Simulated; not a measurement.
# BeSe: a single-point run

Wanted: a converged single-point run for BeSe, and a check of what comes out. The structure is shown as the input types it.

Computed with an electronic-structure code (density functional or hybrid calculation with the settings of its input, plane waves (as first typed), unless a step's input says otherwise).

3 further runs of the same task are left out: 1 for a known fault of the program, 2 that didn't finish.

### Step 1. The starting structure

Symmetry: F-43m, No. 216, cubic system. Conventional cell: a = 5.162 Å, b = 5.162 Å, c = 5.162 Å, α = 90.00°, β = 90.00°, γ = 90.00°. Be (site symmetry -43m) has 4 Se at 2.24 Å as nearest neighbours. Se (site symmetry -43m) has 4 Be at 2.24 Å as nearest neighbours.

As a file:

```cif
data_structure
_symmetry_space_group_name_H-M 'P 1'
_symmetry_Int_Tables_number 1
_cell_length_a 3.6501
_cell_length_b 3.6501
_cell_length_c 3.6501
_cell_angle_alpha 60.000
_cell_angle_beta 60.000
_cell_angle_gamma 60.000
_cell_volume 34.39
loop_
_atom_site_label
_atom_site_type_symbol
_atom_site_fract_x
_atom_site_fract_y
_atom_site_fract_z
_atom_site_occupancy
Be1 Be 0.00000 0.00000 0.00000 1
Se1 Se 0.25000 0.25000 0.25000 1
```

### Step 2. The run

File input.yaml:

```yaml
crystal:
  lattice:
    - [0.0, 2.5810355899, 2.5810355899]
    - [2.5810355899, 0.0, 2.5810355899]
    - [2.5810355899, 2.5810355899, 0.0]
  atoms:
    - { symbol: Be, position: [0.0, 0.0, 0.0] }
    - { symbol: Se, position: [0.25, 0.25, 0.25] }
kpoints:
  mp_grid: { grid: [6, 6, 6] }
hamiltonian:
  xc: pbesol
scf:
  occupations: { method: cold, width: 4 }
  n_extra_bands: 4
output:
  forces: true
  stress: true
  eigenvalues: true
```

Started as:

```bash
dft run input.yaml --threads 4 --pin off --max-ram 3686MiB --backend cpu --events-out ev --progress --plain --runs-dir out
```

**Question.** How will this run end, and is anything wrong with its input?

This run ends as converged. Convergence says nothing about whether the input makes sense.

In the input, scf.occupations.method is cold; scf.occupations.width is 4. Occupations are smeared over electronvolts, wider than many features of the bands.

Run again and compare: delete scf.occupations.width (the default then holds) and set scf.occupations.method to fixed.

Time and hardware: of two timed runs behind this (inputs of 2 atoms), the shorter needed 0.6 s of wall time and the longer 0.7 s, on 4 threads of Arm Neoverse N1. For example: PBEsol single point, 0.6 s. The hosts were shared with other jobs. The program was a development build.
